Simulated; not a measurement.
CuAgO2: reading a single point

```yaml
crystal:
  lattice:
    - [4.88832, 1.41511, -5.62837]
    - [3.06096, -1.41511, 0.00000]
    - [1.23360, 1.41511, 5.62837]
  atoms:
    - { symbol: O, position: [0.22335, 0.14570, 0.92235] }
    - { symbol: O, position: [0.72335, 0.14570, 0.42235] }
    - { symbol: O, position: [0.27665, 0.85430, 0.57765] }
    - { symbol: O, position: [0.77665, 0.85430, 0.07765] }
    - { symbol: Ag, position: [0.00000, 0.00000, 0.00000] }
    - { symbol: Ag, position: [0.50000, 0.00000, 0.50000] }
    - { symbol: Cu, position: [0.00000, 0.50000, 0.50000] }
    - { symbol: Cu, position: [0.50000, 0.50000, 0.00000] }
```

Level: r2SCAN, no spin polarisation; 500 eV; 4×7×4 Γ-centred mesh; fermi-dirac occupations (width 0.1 eV); the program, fixed geometry.

(1) How is the charge shared?

(2) Is there a gap?

(3) Which atom feels the largest force, and which way?

(4) What is the formation energy?

(5) Describe some of the short contacts.

(6) What does the stress say?

Origin: a database entry at a rescaled volume. Caveats: the k mesh is coarse if the cell is a metal.

Results:

(1) Bader charges in e: Cu +1.25, Ag +0.69, O -0.97. In the mean Cu gives up most and O takes most.

(2) It is a metal, with about 0.67 states/eV a cell as the mean within 0.25 eV of the Fermi level, mostly O p (47 %), Ag d (24 %) and Cu d (23 %).

(3) The largest is on O1 (and as large on other atoms): 0.34 eV/Å, components (-0.34, 0.00, -0.04). It makes 70° with the line to a nearest neighbour, Cu8 at 1.88 Å.

(4) -0.47 eV an atom against the elements' usual phases (free molecules for gases, crystals otherwise, with no correction for O₂ or N₂), so it is bound against them; other compounds may still compete. Relaxing would lower it.

(5) O–Cu at 1.88 Å: least valence density 0.78 e/Å³ and ELF 0.28 there. Ag–O at 2.22 Å: least valence density 0.46 e/Å³ and ELF 0.14 there. These are pseudo-fields; inside the PAW spheres they differ from the all-electron ones.

(6) The pressure is -5.7 GPa (compression positive), so with the atoms held at these fractions the cell would first shrink. The principal stresses -7.0, -6.5, -3.5 GPa differ, so its shape would change too.

The run behind this (8 atoms in its input) took 1.7 min of wall time on one thread of Arm Neoverse V2, with a peak memory of 0.84 GiB. Command: `dft run input.yaml --threads 1 --pin off --max-ram 2560MiB --backend cpu --events-out ev --progress --plain --runs-dir out`. The host was shared, and the program was a development build.
